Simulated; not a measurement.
Crystal: LaSe.

```
La Se
1.0
     0.00000    3.03000    3.03000
     3.03000    0.00000    3.03000
     3.03000    3.03000    0.00000
La Se
1 1
Direct
  0.00000 0.00000 0.00000
  0.50000 0.50000 0.50000
```

- Program: an electronic-structure code
- Task: relaxation of cell and atoms
- Functional: BLYP
- Potentials or basis: all-electron LAPW, scalar-relativistic
- Basis error allowed: 0.001 eV/atom
- k mesh: 8 × 8 × 8
- Occupations: fermi-dirac, width 0.05 eV
- Spin: no spin polarisation

At the start: volume 27.82 Å³/atom.

Q: How do energy, volume and symmetry change on relaxing?

A: Over 6 steps the energy falls by 39.8 meV/atom and the volume is 30.18 Å³/atom (+8.5 %); space group Fm-3m (No. 225, to 0.05 Å).

Step by step:
| step | energy change (eV) | largest force (eV/Å) | volume (Å³) |
| --- | --- | --- | --- |
| 1 | 0.0000 | 0.0000 | 55.64 |
| 2 | -0.0397 | 0.0000 | 64.18 |
| 3 | -0.0787 | 0.0000 | 60.89 |
| 4 | -0.0796 | 0.0000 | 60.29 |
| 5 | -0.0796 | 0.0000 | 60.35 |
| 6 | -0.0796 | 0.0000 | 60.35 |

Final structure:
```xyz
2
Lattice="0.0000 3.1133 3.1133 3.1133 0.0000 3.1133 3.1133 3.1133 0.0000" Properties=species:S:1:pos:R:3 pbc="T T T"
La    0.0000    0.0000    0.0000
Se    3.1133    3.1133    3.1133
```

The BLYP cell relaxation behind this (2 atoms in its input) took 20 s on 2 threads of AMD EPYC 7R43 (Zen 3), with a peak memory of 0.34 GiB. Command: `dft run input.yaml --threads 2 --pin off --max-ram 6144MiB --backend cpu --events-out ev --progress --plain --runs-dir out`. The host was shared, so the time is rough. The program was a development build.
